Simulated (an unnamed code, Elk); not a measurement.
How settings move the results for TlBr

```xyz
2
Lattice="3.9700 0.0000 0.0000 0.0000 3.9700 0.0000 0.0000 0.0000 3.9700" Properties=species:S:1:pos:R:3 pbc="T T T"
Tl    0.0000    0.0000    0.0000
Br    1.9850    1.9850    1.9850
```

Atom numbers follow the list: Tl1, Br2.

The cell is COD entry 9008793, as deposited and not checked against the literature; nothing was relaxed. It is an old determination, and later ones may differ.

No spin–orbit coupling, which matters for the heavy atoms here.

Sphere radii of the base run: Tl 2.80, Br 2.40 bohr.

These are results of Elk 11.2.3 with local patches, DFT, PBE, all-electron APW+lo, Dirac cores, scalar-relativistic bands, not measurements.

Settings: a Γ-centred 6×6×6 k mesh, Fermi–Dirac smearing of 0.0136 eV, R·Kmax = 8 on the mean sphere radius, lmax = 10, no spin polarisation; the unnamed code's LAPW agrees with Elk's plain run of this crystal within 0.15 eV in the gap (where the two part, Elk's levels and gaps are left out). One setting is then changed at a time.

```json
{"smearing": "Fermi–Dirac 0.0136 eV (base)", "free energy less the base's (meV/atom)": "0.0", "gap on the mesh (eV)": "1.843", "Tl1 1s below the valence-band top (eV)": "85486.88", "charge in the sphere of Tl1 (e)": "79.398", "loops": "17", "basis size at Γ": "240"}
{"smearing": "Gaussian 0.0136 eV", "free energy less the base's (meV/atom)": "0.0", "gap on the mesh (eV)": "1.843", "Tl1 1s below the valence-band top (eV)": "85486.88", "charge in the sphere of Tl1 (e)": "79.398", "loops": "17", "basis size at Γ": "240"}
{"smearing": "Fermi–Dirac 0.136 eV", "free energy less the base's (meV/atom)": "0.0", "gap on the mesh (eV)": "1.843", "Tl1 1s below the valence-band top (eV)": "85486.88", "charge in the sphere of Tl1 (e)": "79.398", "loops": "17", "basis size at Γ": "240"}
{"smearing": "Fermi–Dirac 0.272 eV", "free energy less the base's (meV/atom)": "?", "gap on the mesh (eV)": "1.845", "Tl1 1s below the valence-band top (eV)": "85486.87", "charge in the sphere of Tl1 (e)": "79.398", "loops": "17", "basis size at Γ": "240"}
{"smearing": "Fermi–Dirac 0.00544 eV", "free energy less the base's (meV/atom)": "0.0", "gap on the mesh (eV)": "1.843", "Tl1 1s below the valence-band top (eV)": "85486.88", "charge in the sphere of Tl1 (e)": "79.398", "loops": "17", "basis size at Γ": "240"}
```

(1) Give the missing entry: row "Fermi–Dirac 0.272 eV", column "free energy less the base's (meV/atom)".

Results:

(1) -1.1.

Wall time of the runs with 2 atoms in the input: unnamed code, 15 s. They ran on one thread of Arm Neoverse N1 or Arm Neoverse V2 (where recorded). Some hosts were shared, and the unnamed code was a development build.
